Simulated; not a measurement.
**ReH4NO4: 17O NMR of the central transition**

Cell: a computed structure from the Materials Project (it need not be an observed phase).

Space group I4_1/a:1 (No. 88); a = 6.2496, c = 12.2570 Å.

```
site  Wyckoff  site symmetry       x       y       z
  Re       4a           -4..  0.0000  0.5000  0.2500
   H      16f              1  0.3730  0.9565  0.2000
   N       4b           -4..  0.0000  0.0000  0.5000
   O      16f              1  0.6120  0.2011  0.8321
```

One atom of each set is listed; the run and its k-mesh use a cell of 20 atoms with edges of 7.56, 7.56, 7.56 Å.

Level of theory: DFT, PBE, plane waves and PAW, scalar-relativistic, 420 eV cutoff, Γ-centred 6×6×6 k-points, Fermi–Dirac smearing 0.02 eV.

17O has I = 5/2 and Q = -25.58 mb (Pyykkö 2018); at 11.7 T its Larmor frequency is ν₀ = 67.6 MHz. Only the quadrupole interaction is simulated: positions count from each site's isotropic chemical shift, and J coupling is left out, as are shift anisotropy and dipolar coupling, which fast spinning averages.

Simulated pattern of one O site (fast magic-angle spinning, Gaussian broadening 0.03 kHz):

```
offset (kHz)  height
     -0.9654       0
     -0.9420       0
     -0.9186       4
     -0.8952       6
     -0.8718       6
     -0.8483       6
     -0.8249       6
     -0.8015       6
     -0.7781       7
     -0.7547       7
     -0.7312       7
     -0.7078       7
     -0.6844       7
     -0.6610       8
     -0.6376       8
     -0.6141      19
     -0.5907      51
     -0.5673      79
     -0.5439      82
     -0.5205      63
     -0.4971      53
     -0.4736      49
     -0.4502      46
     -0.4268      45
     -0.4034      44
     -0.3800      44
     -0.3565      44
     -0.3331      45
     -0.3097      46
     -0.2863      48
     -0.2629      51
     -0.2394      55
     -0.2160      62
     -0.1926      75
     -0.1692     100
     -0.1458      95
     -0.1223      67
     -0.0989      23
     -0.0755       1
     -0.0521       0
```

(1) Which |C_Q| and η does the pattern imply?

Answers

(1) The pattern spans 0.818 kHz before broadening and its centre of gravity is at -0.370 kHz, which fixes P_Q; the places of the horns and steps fix η. That gives P_Q = 2.04 MHz, |C_Q| = 2.04 MHz and η = 0.11. The sign of C_Q can't be read from the pattern.

At O V_zz points along its bond to Re (within 4°).

The largest force is 0.7 eV/Å, so the atoms aren't at the calculated equilibrium and relaxing them would move these values. Without spin–orbit coupling the gradients at and beside Re can be off by some per cent, at some sites by more.

The run took 34 s of wall time (34 s of CPU time) and 0.85 GiB at its peak, on 1 thread of Intel Xeon Platinum 8375C CPU @ 2.90GHz (Ice Lake) (x86_64; 2 cores open to the job, memory cap 2.5 GiB, no GPU), a shared host with a load of 0.7 a core.
